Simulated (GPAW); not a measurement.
# GaN (P6_3mc) in GPAW: settings compared, part 2 of 2

GPAW 26.7.0.

### 4 Relaxation of cell and atoms, revPBE+D4

run.py

```python
from ase.calculators.mixing import SumCalculator
from ase.filters import FrechetCellFilter
from ase.io import read, write
from ase.optimize import BFGS
from dftd4.ase import DFTD4
from gpaw import GPAW, PW

atoms = read('GaN.cif')

calc = GPAW(mode=PW(800),
            xc='revPBE',
            kpts={'size': (7, 7, 4), 'gamma': True},
            occupations={'name': 'fermi-dirac', 'width': 0.05},
            nbands=18,
            convergence={'density': 1e-05, 'energy': 1e-05},
            maxiter=150,
            txt='gpaw.txt')
atoms.calc = SumCalculator([calc, DFTD4(method='revpbe')])
opt = BFGS(FrechetCellFilter(atoms), trajectory='relax.traj', logfile='-')
done = opt.run(fmax=0.01, steps=60)
calc.write('gs.gpw')
write('result.traj', atoms)
print('Converged:', done)
print('Cell:', atoms.cell.cellpar().round(4))
print('Volume:', round(atoms.get_volume(), 4))
print(atoms.get_scaled_positions().round(5))
```

GaN.cif

```cif
data_GaN
_cell_length_a 3.18000000
_cell_length_b 3.18000000
_cell_length_c 5.16600000
_cell_angle_alpha 90.00000000
_cell_angle_beta 90.00000000
_cell_angle_gamma 120.00000000
_space_group_name_H-M_alt 'P6_3mc'
_space_group_name_Hall 'P 6c -2c'
_space_group_IT_number 186
loop_
_space_group_symop_operation_xyz
'x,y,z'
'x-y,x,z+1/2'
'-y,x-y,z'
'-x,-y,z+1/2'
'-x+y,-x,z'
'y,-x+y,z+1/2'
'y,x,z+1/2'
'x,x-y,z'
'x-y,-y,z+1/2'
'-y,-x,z'
'-x,-x+y,z+1/2'
'-x+y,y,z'
loop_
_atom_site_label
_atom_site_type_symbol
_atom_site_symmetry_multiplicity
_atom_site_Wyckoff_symbol
_atom_site_fract_x
_atom_site_fract_y
_atom_site_fract_z
_atom_site_occupancy
Ga1 Ga 2 b 0.6666666667 0.3333333333 0.5000000000 1
N1 N 2 b 0.6666666667 0.3333333333 0.8750000000 1
```

Potentials or basis: the program's PAW data sets (release 1.2.1) made for this functional, pw.

Started as:

```bash
OMP_NUM_THREADS=1 python run.py
```

gpaw.txt:

```text
__  _  _
 | _ |_)|_||  |
 |__||  | ||/\| - 26.7.0

Input parameters:
  mode=PW(ecut=800.0),
  convergence={'density': 1e-05, 'energy': 1e-05},
  kpts=MonkhorstPack(size=(7, 7, 4), gamma=True),
  maxiter=150,
  nbands=18,
  occupations=Occupations(name='fermi-dirac', width=0.05),
  xc=XC(name='revPBE')

Diagonalizing LCAO Hamiltonian
Converting LCAO to pw mode

           N

           Ga
        N

[... 250 lines left out ...]

Unit cell  # Å
| periodic |         x |         y |         z |  lengths |     angles |
|----------|-----------|-----------|-----------|----------|------------|
|      yes |  3.184764 | -0.000000 | -0.000000 | 3.184764 |  90.000000 |
|      yes | -1.592382 |  2.758086 |  0.000000 | 3.184764 |  90.000000 |
|      yes | -0.000000 | -0.000000 |  5.176878 | 5.176878 | 120.000000 |

Number of symmetries: 2
Symmetry operations  # r_c * U_cc + t_c -> r_c
|   | kind |            matrix            |
|---|------|------------------------------|
| 0 |  E   |  1, 0, 0,  0, 1, 0,  0, 0, 1 |
| 1 |  σ   |  0,-1, 0, -1, 0, 0,  0, 0, 1 |
[... 213 lines left out ...]
Atoms  # Å, Bohr magnetons
|   | symbol |         x |        y |         z |    initial magnetic moments |
|---|--------|-----------|----------|-----------|-----------------------------|
| 0 |     Ga |  1.602199 | 0.925030 |  2.599882 | ( 0.0000,  0.0000,  0.0000) |
| 1 |     Ga |  0.000000 | 1.850060 | -0.008340 | ( 0.0000,  0.0000,  0.0000) |
| 2 |      N |  1.602199 | 0.925030 |  4.572716 | ( 0.0000,  0.0000,  0.0000) |
| 3 |      N | -0.000000 | 1.850061 |  1.964428 | ( 0.0000,  0.0000,  0.0000) |

Unit cell  # Å
| periodic |         x |         y |         z |  lengths |     angles |
|----------|-----------|-----------|-----------|----------|------------|
|      yes |  3.204397 |  0.000001 |  0.000000 | 3.204397 |  90.000000 |
|      yes | -1.602198 |  2.775090 | -0.000000 | 3.204397 |  90.000000 |
|      yes |  0.000000 | -0.000000 |  5.216437 | 5.216437 | 119.999975 |

Number of symmetries: 2
Symmetry operations  # r_c * U_cc + t_c -> r_c
|   | kind |            matrix            |
|---|------|------------------------------|
| 0 |  E   |  1, 0, 0,  0, 1, 0,  0, 0, 1 |
| 1 |  σ   |  0,-1, 0, -1, 0, 0,  0, 0, 1 |
[... 890 lines left out ...]
Forces  # eV/Ang
|        x |        y |        z |
|----------|----------|----------|
| -0.00000 |  0.00000 | -0.00582 |  # Ga   0
|  0.00000 | -0.00000 | -0.00582 |  # Ga   1
|  0.00000 | -0.00000 |  0.00531 |  # N    2
| -0.00001 |  0.00000 |  0.00547 |  # N    3

# Writing to gs.gpw (mode='')
```

stdout:

```text
Step          Energy          fmax
BFGS:    0      -25.628531        0.588975
BFGS:    1      -25.639857        0.449217
BFGS:    2      -25.661962        0.123654
BFGS:    3      -25.663980        0.089409
BFGS:    4      -25.664995        0.026251
BFGS:    5      -25.665026        0.004141
Converged: True
Cell: [  3.2118   3.2118   5.2252  90.      90.     120.    ]
Volume: 46.6805
[[0.66667 0.33333 0.49908]
 [0.33333 0.66667 0.99908]
 [0.66667 0.33333 0.87592]
 [0.33333 0.66667 0.3759 ]]
```

What came out:

```yaml
Free_energy: -25.6650 eV
Relaxed_volume: 11.67 Å³/atom
Relaxed_cell: a = 3.212 Å, b = 3.212 Å, c = 5.225 Å, α = 90.00°, β = 90.00°, γ = 120.00°
Space_group_after_relaxing_to_0.05_Å: P6_3mc (No. 186)
Energy_gained_by_relaxing: 9.1 meV/atom
Ionic_steps: 6
Pressure_after_relaxing: 0.0 GPa
Largest_force_after_relaxing: 0.004 eV/Å
Band_gap_on_the_k_mesh: 1.90 eV, direct
Dispersion_energy_per_atom: -0.706 eV
```

Forces on the atoms (eV/Å):
```
Ga   0.000  0.000  0.004
Ga   0.000  0.000  0.004
N    0.000  0.000 -0.004
N    0.000  0.000 -0.004
```

The path:
```
step  energy change (eV)  largest force (eV/Å)  pressure (GPa)  volume (Å³)
   1              0.0000                0.1742            6.74        45.24
   2             -0.0113                0.0798            5.56        45.47
   3             -0.0334                0.1156            1.26        46.39
   4             -0.0354                0.0884            0.42        46.58
   5             -0.0365                0.0260           -0.07        46.69
   6             -0.0365                0.0041           -0.04        46.68
```

Final structure:
```
Ga N
1.0
     3.21181    0.00000    0.00000
    -1.60590    2.78151    0.00000
     0.00000    0.00000    5.22522
Ga N
2 2
Direct
  0.66667 0.33333 0.49908
  0.33333 0.66667 0.99908
  0.66667 0.33333 0.87592
  0.33333 0.66667 0.37590
```

Caveat: the data sets keep Ga 3d, Li 1s and Be 1s frozen, and some such compounds lay over 1.5 % in volume off other programs; the real-space grid changes only in steps as the cell moves.

### 5 Relaxation of cell and atoms, BLYP+D4

Changes to run.py since step 4:

```diff
@@ -5,3 +5,5 @@
 from dftd4.ase import DFTD4
-from gpaw import GPAW, PW
+from gpaw import GPAW, PW, setup_paths
+
+setup_paths.insert(0, '.')
 
@@ -10,3 +12,3 @@
 calc = GPAW(mode=PW(800),
-            xc='revPBE',
+            xc='BLYP',
             kpts={'size': (7, 7, 4), 'gamma': True},
@@ -15,7 +17,8 @@
             convergence={'density': 1e-05, 'energy': 1e-05},
+            eigensolver='davidson',
             maxiter=150,
             txt='gpaw.txt')
-atoms.calc = SumCalculator([calc, DFTD4(method='revpbe')])
+atoms.calc = SumCalculator([calc, DFTD4(method='blyp')])
 opt = BFGS(FrechetCellFilter(atoms), trajectory='relax.traj', logfile='-')
-done = opt.run(fmax=0.01, steps=60)
+done = opt.run(fmax=0.02, steps=100)
 calc.write('gs.gpw')
```

GaN.cif is that of step 4.

Potentials or basis: PAW data sets generated in the run's folder for this functional, pw.

Started as:

```bash
gpaw-setup -f BLYP Ga N
OMP_NUM_THREADS=1 python run.py
```

gpaw.txt:

```text
__  _  _
 | _ |_)|_||  |
 |__||  | ||/\| - 26.7.0

Input parameters:
  mode=PW(ecut=800.0),
  convergence={'density': 1e-05, 'energy': 1e-05},
  eigensolver=Davidson(niter=2),
  kpts=MonkhorstPack(size=(7, 7, 4), gamma=True),
  maxiter=150,
  nbands=18,
  occupations=Occupations(name='fermi-dirac', width=0.05),
  xc=XC(name='BLYP')

Diagonalizing LCAO Hamiltonian
Converting LCAO to pw mode

           N

           Ga
        N

        Ga

Atoms  # Å, Bohr magnetons
|   | symbol |        x |        y |        z |    initial magnetic moments |
|---|--------|----------|----------|----------|-----------------------------|
| 0 |     Ga | 1.590000 | 0.917987 | 2.583000 | ( 0.0000,  0.0000,  0.0000) |
| 1 |     Ga | 0.000000 | 1.835974 | 0.000000 | ( 0.0000,  0.0000,  0.0000) |
| 2 |      N | 1.590000 | 0.917987 | 4.520250 | ( 0.0000,  0.0000,  0.0000) |
| 3 |      N | 0.000000 | 1.835974 | 1.937250 | ( 0.0000,  0.0000,  0.0000) |

Unit cell  # Å
| periodic |         x |        y |        z |  lengths |     angles |
|----------|-----------|----------|----------|----------|------------|
|      yes |  3.180000 | 0.000000 | 0.000000 | 3.180000 |  90.000000 |
|      yes | -1.590000 | 2.753961 | 0.000000 | 3.180000 |  90.000000 |
|      yes |  0.000000 | 0.000000 | 5.166000 | 5.166000 | 120.000000 |

Number of symmetries: 6
Symmetry operations  # r_c * U_cc + t_c -> r_c
|   | kind |            matrix            |
|---|------|------------------------------|
| 0 |  σ   |  1, 1, 0,  0,-1, 0,  0, 0, 1 |
| 1 |  E   |  1, 0, 0,  0, 1, 0,  0, 0, 1 |
| 2 |  C3  |  0, 1, 0, -1,-1, 0,  0, 0, 1 |
| 3 |  σ   |  0,-1, 0, -1, 0, 0,  0, 0, 1 |
| 4 |  σ   | -1, 0, 0,  1, 1, 0,  0, 0, 1 |
| 5 |  C3  | -1,-1, 0,  1, 0, 0,  0, 0, 1 |

BZ-sampling:
  Number of BZ points: 196
  Number of IBZ points: 28

  Monkhorst-Pack size: [7, 7, 4]
  Monkhorst-Pack shift: [0.0, 0.0, 0.125]
[... 118 lines left out ...]
convergence criteria:
[... 6 lines left out ...]
|iter     | |      energy | eigst |  dens |
|---------|-|-------------|-------|-------|
|iter:   1| |  -26.124202 | -0.13 |       |
|iter:   2| |  -24.958128 | -1.91 | -0.54 |
|iter:   3| |  -21.786920 | -0.45 | -0.59 |
|iter:   4| |  -21.771087 | -2.32 | -1.29 |
|iter:   5| |  -21.766065 | -2.92 | -1.53 |
|iter:   6| |  -21.764553 | -3.89 | -2.40 |
|iter:   7| |  -21.764567 | -5.03 | -3.16 |
|iter:   8| |  -21.764565c| -6.36 | -3.69 |
|iter:   9| |  -21.764564c| -7.28 | -4.05 |
|iter:  10| |  -21.764564c| -8.31c| -4.73 |
|iter:  11| |  -21.764564c| -9.12c| -5.11c|
[... 46 lines left out ...]
Stress tensor  # eV/Ang^3
|         x |         y |         z |
|-----------|-----------|-----------|
| -0.118852 |  0.000000 |  0.000000 |
|  0.000000 | -0.118852 | -0.000000 |
|  0.000000 | -0.000000 | -0.134782 |

Forces  # eV/Ang
|        x |       y |        z |
|----------|---------|----------|
|  0.00000 | 0.00000 | -0.17262 |  # Ga   0
| -0.00000 | 0.00000 | -0.17261 |  # Ga   1
| -0.00000 | 0.00000 |  0.17352 |  # N    2
| -0.00000 | 0.00000 |  0.17269 |  # N    3

Diagonalizing LCAO Hamiltonian
Converting LCAO to pw mode

           N

           Ga
        N

        Ga

Atoms  # Å, Bohr magnetons
|   | symbol |         x |        y |         z |    initial magnetic moments |
|---|--------|-----------|----------|-----------|-----------------------------|
| 0 |     Ga |  1.592887 | 0.919654 |  2.587091 | ( 0.0000,  0.0000,  0.0000) |
| 1 |     Ga | -0.000000 | 1.839307 | -0.002377 | ( 0.0000,  0.0000,  0.0000) |
| 2 |      N |  1.592887 | 0.919654 |  4.533959 | ( 0.0000,  0.0000,  0.0000) |
| 3 |      N | -0.000000 | 1.839307 |  1.944479 | ( 0.0000,  0.0000,  0.0000) |
[... 139 lines left out ...]
convergence criteria:
[... 6 lines left out ...]
|iter     | |      energy | eigst |  dens |
|---------|-|-------------|-------|-------|
|iter:   1| |  -26.136629 | -0.13 |       |
|iter:   2| |  -24.973096 | -1.91 | -0.54 |
|iter:   3| |  -21.822302 | -0.45 | -0.59 |
|iter:   4| |  -21.806887 | -2.32 | -1.29 |
|iter:   5| |  -21.801938 | -2.93 | -1.53 |
|iter:   6| |  -21.800444 | -3.89 | -2.41 |
|iter:   7| |  -21.800456 | -5.04 | -3.16 |
|iter:   8| |  -21.800455c| -6.66 | -3.71 |
|iter:   9| |  -21.800455c| -7.65c| -4.54 |
|iter:  10| |  -21.800455c| -8.79c| -5.09c|

Converged in 10 steps
Energy contributions relative to reference atoms: (reference = -108757.508249)
[... 979 lines left out ...]
Forces  # eV/Ang
|        x |        y |        z |
|----------|----------|----------|
| -0.00000 |  0.00000 | -0.00110 |  # Ga   0
|  0.00000 | -0.00000 | -0.00111 |  # Ga   1
| -0.00000 |  0.00000 |  0.00086 |  # N    2
|  0.00000 | -0.00000 |  0.00095 |  # N    3

# Writing to gs.gpw (mode='')
```

What came out:

| Quantity | Value |
| --- | --- |
| Free energy | -24.9047 eV |
| Relaxed volume | 11.75 Å³/atom |
| Relaxed cell | a = 3.218 Å, b = 3.218 Å, c = 5.241 Å, α = 90.00°, β = 90.00°, γ = 120.00° |
| Space group after relaxing (to 0.05 Å) | P6_3mc (No. 186) |
| Energy gained by relaxing | 12.8 meV/atom |
| Ionic steps | 6 |
| Pressure after relaxing | -0.1 GPa |
| Largest force after relaxing | 0.005 eV/Å |
| Band gap on the k mesh | 1.94 eV, direct |
| Dispersion energy per atom | -0.741 eV |

Forces in eV/Å, atoms in the order of the input:
```
Ga   0.000  0.000  0.005
Ga   0.000  0.000  0.005
N    0.000  0.000 -0.005
N    0.000  0.000 -0.005
```

The path:
```tsv
step	energy change (eV)	largest force (eV/Å)	pressure (GPa)	volume (Å³)
1	0.0000	0.1669	8.10	45.24
2	-0.0155	0.0760	6.69	45.52
3	-0.0480	0.1221	1.19	46.71
4	-0.0500	0.0900	0.34	46.91
5	-0.0510	0.0280	-0.09	47.01
6	-0.0510	0.0051	-0.05	47.00
```

Final structure:
```yaml
crystal:
  lattice:
    - [3.21804, 0.00000, 0.00000]
    - [-1.60902, 2.78690, 0.00000]
    - [0.00000, 0.00000, 5.24055]
  atoms:
    - { symbol: Ga, position: [0.66667, 0.33333, 0.49920] }
    - { symbol: Ga, position: [0.33333, 0.66667, 0.99920] }
    - { symbol: N, position: [0.66667, 0.33333, 0.87582] }
    - { symbol: N, position: [0.33333, 0.66667, 0.37581] }
```

Caveat: the data sets keep Ga 3d, Li 1s and Be 1s frozen, and some such compounds lay over 1.5 % in volume off other programs; the real-space grid changes only in steps as the cell moves. Zero-point motion and thermal expansion aren't in these numbers.

### 6 Relaxation of cell and atoms, BLYP+D3(BJ)

Changes to run.py since step 5:

```diff
@@ -3,4 +3,4 @@
 from ase.io import read, write
-from ase.optimize import BFGS
-from dftd4.ase import DFTD4
+from ase.optimize import FIRE
+from dftd3.ase import DFTD3
 from gpaw import GPAW, PW, setup_paths
@@ -9,3 +9,3 @@
 
-atoms = read('GaN.cif')
+atoms = read('POSCAR')
 
@@ -20,5 +20,5 @@
             txt='gpaw.txt')
-atoms.calc = SumCalculator([calc, DFTD4(method='blyp')])
-opt = BFGS(FrechetCellFilter(atoms), trajectory='relax.traj', logfile='-')
-done = opt.run(fmax=0.02, steps=100)
+atoms.calc = SumCalculator([calc, DFTD3(method='blyp', damping='d3bj')])
+opt = FIRE(FrechetCellFilter(atoms), trajectory='relax.traj', logfile='-')
+done = opt.run(fmax=0.02, steps=60)
 calc.write('gs.gpw')
```

POSCAR

```
GaN
1.0
    3.1800000000      0.0000000000      0.0000000000
   -1.5900000000      2.7539607840      0.0000000000
    0.0000000000      0.0000000000      5.1660000000
Ga N
2 2
Direct
    0.6666666667      0.3333333333      0.5000000000
    0.3333333333      0.6666666667      0.0000000000
    0.6666666667      0.3333333333      0.8750000000
    0.3333333333      0.6666666667      0.3750000000
```

Potentials or basis: PAW data sets generated in the run's folder for this functional, pw.

Started as:

```bash
gpaw-setup -f BLYP Ga N
OMP_NUM_THREADS=1 python run.py
```

It converged, with:

```yaml
Free_energy: -24.1236 eV
Relaxed_volume: 11.94 Å³/atom
Relaxed_cell: a = 3.234 Å, b = 3.234 Å, c = 5.270 Å, α = 90.00°, β = 90.00°, γ = 120.00°
Space_group_after_relaxing_to_0.05_Å: P6_3mc (No. 186)
Energy_gained_by_relaxing: 24.5 meV/atom
Ionic_steps: 15
Pressure_after_relaxing: 0.0 GPa
Largest_force_after_relaxing: 0.018 eV/Å
Band_gap_on_the_k_mesh: 1.82 eV, direct
Dispersion_energy_per_atom: -0.534 eV
```

Forces on the atoms (eV/Å):
```
Ga   0.000  0.000 -0.018
Ga   0.000  0.000 -0.018
N    0.000  0.000  0.018
N    0.000  0.000  0.018
```

Stress tensor (GPa, compression positive):
```
-0.07  0.00  0.00
 0.00 -0.07  0.00
 0.00  0.00  0.20
```

The path:
| step | energy change (eV) | largest force (eV/Å) | pressure (GPa) | volume (Å³) |
| --- | --- | --- | --- | --- |
| 1 | 0.0000 | 0.1689 | 11.51 | 45.24 |
| 2 | -0.0210 | 0.1031 | 10.06 | 45.52 |
| 3 | -0.0522 | 0.0062 | 7.43 | 46.04 |
| 4 | -0.0803 | 0.0760 | 4.11 | 46.76 |
| 5 | -0.0964 | 0.1032 | 0.60 | 47.60 |
| 6 | -0.0951 | 0.0456 | -2.49 | 48.41 |
| 7 | -0.0953 | 0.0425 | -2.43 | 48.39 |
| 8 | -0.0957 | 0.0367 | -2.31 | 48.36 |
| 9 | -0.0963 | 0.0284 | -2.13 | 48.31 |
| 10 | -0.0968 | 0.0183 | -1.89 | 48.24 |
| 11 | -0.0974 | 0.0074 | -1.61 | 48.16 |
| 12 | -0.0980 | 0.0040 | -1.28 | 48.08 |
| 13 | -0.0983 | 0.0130 | -0.91 | 47.98 |
| 14 | -0.0984 | 0.0191 | -0.48 | 47.87 |
| 15 | -0.0982 | 0.0181 | 0.02 | 47.74 |

Final structure:
```cif
data_structure
_symmetry_space_group_name_H-M 'P 1'
_symmetry_Int_Tables_number 1
_cell_length_a 3.2344
_cell_length_b 3.2344
_cell_length_c 5.2695
_cell_angle_alpha 90.000
_cell_angle_beta 90.000
_cell_angle_gamma 120.000
_cell_volume 47.74
loop_
_atom_site_label
_atom_site_type_symbol
_atom_site_fract_x
_atom_site_fract_y
_atom_site_fract_z
_atom_site_occupancy
Ga1 Ga 0.66667 0.33333 0.49939 1
Ga2 Ga 0.33333 0.66667 0.99939 1
N1 N 0.66667 0.33333 0.87565 1
N2 N 0.33333 0.66667 0.37564 1
```

Levels at points of the mesh, in eV from the valence-band top:
| k point | band 6 | band 7 | band 8 | band 9 | band 10 | band 11 |
| --- | --- | --- | --- | --- | --- | --- |
| (0.00, 0.00, 0.00) | -0.04 | 0.00 | 0.00 | 1.82 | 4.11 | 9.15 |
| (0.00, 0.00, 0.50) | -0.50 | -0.50 | -0.50 | 4.12 | 4.12 | 8.42 |

Caveat: the data sets keep Ga 3d, Li 1s and Be 1s frozen, and some such compounds lay over 1.5 % in volume off other programs; the real-space grid changes only in steps as the cell moves.

### 7 Summary

| level | potentials or basis | eigensolver | optimizer | fmax | max steps | gap on the mesh (eV) | pressure (GPa) | relaxed volume (Å³/atom) | largest force (eV/Å) |
| --- | --- | --- | --- | --- | --- | --- | --- | --- | --- |
| revTPSS | GPAW PAW data sets (gpaw-data 1.2.1), pw | davidson | FIRE | 0.05 eV/Å | 100 | 1.50 | -0.5 | - | 0.02 |
| PBEsol+D3 | PAW data sets generated in the run's folder for this functional, pw | - | LBFGS | 0.02 eV/Å | 40 | 1.83 | 0.0 | 11.66 | - |
| revPBE+D4 | the program's PAW data sets (release 1.2.1) made for this functional, pw | - | BFGS | 0.01 eV/Å | 60 | 1.90 | 0.0 | 11.67 | - |
| BLYP+D4 | PAW data sets generated in the run's folder for this functional, pw | davidson | BFGS | 0.02 eV/Å | 100 | 1.94 | -0.1 | 11.75 | 0.01 |
| BLYP+D3(BJ) | PAW data sets generated in the run's folder for this functional, pw | davidson | FIRE | 0.02 eV/Å | 60 | 1.82 | 0.0 | 11.94 | 0.02 |

Alike in all rows: task relaxation of cell and atoms; no spin polarisation; cell relaxed; k mesh 7 × 7 × 4; cutoff (eV) 800; smearing fermi-dirac 0.05 eV.

Caveats: the data sets keep Ga 3d, Li 1s and Be 1s frozen, and some such compounds lay over 1.5 % in volume off other programs; the real-space grid changes only in steps as the cell moves; the PAW data sets were made with another functional, which shifts forces and pressure a little (some runs).

Absolute energies hang on the potentials; compare differences alone.
